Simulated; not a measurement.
The calculation used DFT PBE, scalar-relativistic, plane waves, PAW. All cells share a 420 eV cutoff and Γ-centred k meshes spaced at most about 0.3 Å⁻¹ (2π included). No spin polarisation.

All energies are static (0 K, no zero-point motion).

Two relaxed structures of SnO2:

A.

```yaml
crystal:
  lattice:
    - [4.78965, 0.00000, 0.00000]
    - [0.00000, 5.82410, 0.00000]
    - [0.00000, 0.00000, 5.30568]
  atoms:
    - { symbol: Sn, position: [0.50000, 0.66517, 0.75000] }
    - { symbol: Sn, position: [0.00000, 0.83483, 0.25000] }
    - { symbol: Sn, position: [0.50000, 0.33483, 0.25000] }
    - { symbol: Sn, position: [0.00000, 0.16517, 0.75000] }
    - { symbol: O, position: [0.73016, 0.60706, 0.07816] }
    - { symbol: O, position: [0.23016, 0.89294, 0.92184] }
    - { symbol: O, position: [0.76984, 0.89294, 0.57816] }
    - { symbol: O, position: [0.26984, 0.60706, 0.42184] }
    - { symbol: O, position: [0.73016, 0.39294, 0.57816] }
    - { symbol: O, position: [0.23016, 0.10706, 0.42184] }
    - { symbol: O, position: [0.76984, 0.10706, 0.07816] }
    - { symbol: O, position: [0.26984, 0.39294, 0.92184] }
```

B.

```yaml
crystal:
  lattice:
    - [5.16980, 0.00000, 0.00000]
    - [0.00000, 5.16980, 0.00000]
    - [0.00000, 0.00000, 5.16980]
  atoms:
    - { symbol: Sn, position: [0.00000, 0.50000, 0.50000] }
    - { symbol: Sn, position: [0.50000, 0.50000, 0.00000] }
    - { symbol: Sn, position: [0.50000, 0.00000, 0.50000] }
    - { symbol: Sn, position: [0.00000, 0.00000, 0.00000] }
    - { symbol: O, position: [0.33909, 0.16091, 0.83909] }
    - { symbol: O, position: [0.16091, 0.83909, 0.33909] }
    - { symbol: O, position: [0.83909, 0.33909, 0.16091] }
    - { symbol: O, position: [0.66091, 0.66091, 0.66091] }
    - { symbol: O, position: [0.33909, 0.33909, 0.33909] }
    - { symbol: O, position: [0.16091, 0.66091, 0.83909] }
    - { symbol: O, position: [0.83909, 0.16091, 0.66091] }
    - { symbol: O, position: [0.66091, 0.83909, 0.16091] }
```

Task: Which would you expect to be lower, and how large is the difference?

Result: A is lower, by 84 meV/atom. A has space group Pbcn (No. 60), 12.3 Å³/atom and a gap of 1.00 eV on its mesh; B has space group Pa-3 (No. 205), 11.5 Å³/atom and a gap of 0.59 eV. The lower one is the more open, so pressure narrows the difference. In A, Sn has 6 O at 2.06–2.14 Å; O has 3 Sn at 2.06–2.14 Å. In B, Sn is surrounded by 6 O at 2.11 Å; around O lie 3 Sn at 2.11 Å. Origin: A and B, each reached from a Materials Project cell. The lowest form computed isn't among them: it has the rutile type, space group P4_2/mnm (No. 136), 12.6 Å³/atom, is reached from a cell as deposited in COD and lies 18 meV/atom below the best shown.

Kohn–Sham gaps at this level usually fall short of measured ones. Some types were kept out of the candidates beforehand, so the set may lack a known form.
